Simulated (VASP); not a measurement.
# HfTaN2 under changes of volume

One of the cells (11.413 Å³/atom); the others are scaled copies at fixed shape and fractional positions:

```xyz
4
Lattice="1.5968 0.9219 5.1684 -1.5968 0.9219 5.1684 0.0000 -1.8439 5.1684" Properties=species:S:1:pos:R:3 pbc="T T T"
Ta    0.0000    0.0000    7.7526
Hf    0.0000    0.0000    0.0000
N     0.0000    0.0000   11.6243
N     0.0000    0.0000    3.8809
```

The cell comes from a database or a generator and needn't be the stable form of this composition.

* Program: VASP 6.6.1
* Functional: PBE
* Potentials or basis: VASP PAW PBE potentials, release 64 (Ta_pv, Hf_pv, N)
* Cutoff: 520 eV
* k mesh: 10 × 10 × 10
* Occupations: fermi-dirac, width 0.05 eV
* Spin: no spin polarisation

| volume (Å³/atom) | energy over the lowest point (meV/atom) | pressure (GPa) | largest force (eV/Å) |
| --- | --- | --- | --- |
| 10.518 | 38.56 | 21.2 | 0.124 |
| 10.742 | 14.36 | 13.4 | 0.104 |
| 10.965 | 0.56 | 6.3 | 0.085 |
| 11.413 | 0.00 | -5.7 | 0.048 |
| 11.637 | 11.42 | -10.8 | 0.032 |
| 11.861 | ? | ? | ? |

What does the run at 11.861 Å³/atom give?

Energy over the lowest point 29.58 meV/atom; pressure -15.3 GPa; largest force 0.016 eV/Å.

Worked out: A Birch-Murnaghan fit of order 3 (a polynomial in V^(-2/3)) to the other rows has its minimum at 11.19 Å³/atom with B0 = V·E''(V) = 299 GPa and B' = 4.4 at fixed shape and positions, which overstates the stiffness. It gives 29.63 meV/atom at 11.861 Å³/atom, against the run's 29.58, and -dE/dV = -15.3 GPa, against -15.3.

Energies are extrapolated to zero smearing.

Run times: 6 timed runs behind this (PBE equation of state; inputs of 4 atoms) took 2.7 to 3.9 min of wall time each (median 3 min), on one MPI rank of Intel Xeon 6975P-C (Granite Rapids). Launch command: `mpirun -np 1 vasp_std > vasp.out`. The hosts were shared with other jobs.
